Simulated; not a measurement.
E(q) of GaFe₃ (Pm-3m)

```
CELL_PARAMETERS angstrom
3.70100 0.00000 0.00000
0.00000 3.70100 0.00000
0.00000 0.00000 3.70100
ATOMIC_POSITIONS crystal
Ga 0.00000 0.00000 0.00000
Fe 0.00000 0.50000 0.50000
Fe 0.50000 0.00000 0.50000
Fe 0.50000 0.50000 0.00000
```

The source of the geometry is a structure as deposited in COD; atoms and cell stay fixed.

Settings: PBE, 8×8×8 k mesh, Fermi–Dirac smearing of 0.03 eV. PAW means the program on its default frozen-core files. Site moments are integrated in spheres about the atoms. Start moments (μB): Fe2 2.4, Fe3 2.4, Fe4 2.4.

Flat spirals without spin–orbit coupling: moments start in the xy plane and turn about z by q·R from cell to cell, and their directions inside a cell are free. q runs from Γ to M = (0.500, 0.500, 0.000) in reciprocal cell vectors. Energies count from each method's run at q = 0. Each q is a vector of the k mesh, and the mesh is shifted by q/2 where needed, so that both spin components are sampled on the same points as at q = 0. In the program a GGA is taken by the program's default for non-collinear spins.

Q: Where along the line is the energy lowest?

A: q = 0 is the lowest point of the line, so the state at q = 0 is stable against these spirals.
```json
{"fraction of Γ–M": "0.000", "|q| (1/Å)": "0.000", "ΔF PAW (meV/cell)": "0.0", "largest moment, PAW (μB)": "2.42"}
{"fraction of Γ–M": "0.250", "|q| (1/Å)": "0.300", "ΔF PAW (meV/cell)": "+74.7", "largest moment, PAW (μB)": "2.41"}
{"fraction of Γ–M": "0.500", "|q| (1/Å)": "0.600", "ΔF PAW (meV/cell)": "+277.1", "largest moment, PAW (μB)": "2.36"}
{"fraction of Γ–M": "0.750", "|q| (1/Å)": "0.900", "ΔF PAW (meV/cell)": "+503.9", "largest moment, PAW (μB)": "2.29"}
{"fraction of Γ–M": "1.000", "|q| (1/Å)": "1.200", "ΔF PAW (meV/cell)": "+650.2", "largest moment, PAW (μB)": "2.28"}
```

The runs typed with the search for lower states off end where their start leads. These are results for the start and cell typed. The real compound can order otherwise, in a larger cell, or not at all, since semilocal functionals at zero temperature often overstate magnetism.

Run times: 5 timed runs behind this (inputs of 4 atoms) took 36 s to 2.8 min of wall time each (median 2.6 min), on 2 threads of AMD EPYC 7R43 (Zen 3). Launch command: `dft run input.yaml --threads 2 --pin off --max-ram 6144MiB --backend cpu --events-out ev --progress --plain --runs-dir out`. The hosts were shared, and the program was a development build.
